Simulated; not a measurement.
## SrAlSi under changes of volume

One of the cells (24.919 Å³/atom); the others are scaled copies at fixed shape and fractional positions:

```
Sr Si Al
1.0
     4.24978    0.00000    0.00000
    -2.12489    3.68042    0.00000
     0.00000    0.00000    4.77950
Sr Si Al
1 1 1
Direct
  0.00000 0.00000 0.00000
  0.33333 0.66667 0.50000
  0.66667 0.33333 0.50000
```

Measurements of this composition are mostly on another form, of space group No. 191.

* Program: an electronic-structure code
* Functional: PBE
* Potentials or basis: built-in PAW
* Cutoff: 420 eV (not typed: the program's choice for these potentials)
* k mesh: 7 × 7 × 6
* Occupations: fermi-dirac, width 0.05 eV
* Spin: no spin polarisation

```tsv
volume (Å³/atom)	energy over the lowest point (meV/atom)	pressure (GPa)
23.424	?	?
23.922	9.46	2.8
24.420	2.76	1.5
24.919	0.00	0.3
25.417	0.78	-0.8
25.915	4.75	-1.7
26.414	11.58	-2.6
```

Task: What does the run at 23.424 Å³/atom give?

Result: Energy over the lowest point 20.51 meV/atom; pressure 4.3 GPa.

Worked out: A Birch-Murnaghan fit of order 3 (a polynomial in V^(-2/3)) to the other rows has its minimum at 25.05 Å³/atom with B0 = V·E''(V) = 56 GPa and B' = 4.4 at fixed shape and positions, which overstates the stiffness. It gives 20.55 meV/atom at 23.424 Å³/atom, against the run's 20.51, and -dE/dV = 4.3 GPa, against 4.3.

Energies are extrapolated to zero smearing.

Cost: 7 timed runs behind this (PBE single point; inputs of 3 atoms) needed 1.3 to 2.3 s of wall time each (median 1.7 s), on 2 threads of Arm Neoverse V2. Launch command: `dft run input.yaml --threads 2 --pin off --max-ram 5120MiB --backend cpu --events-out ev --progress --plain --runs-dir out`. The hosts were shared with other jobs. The program was a development build.
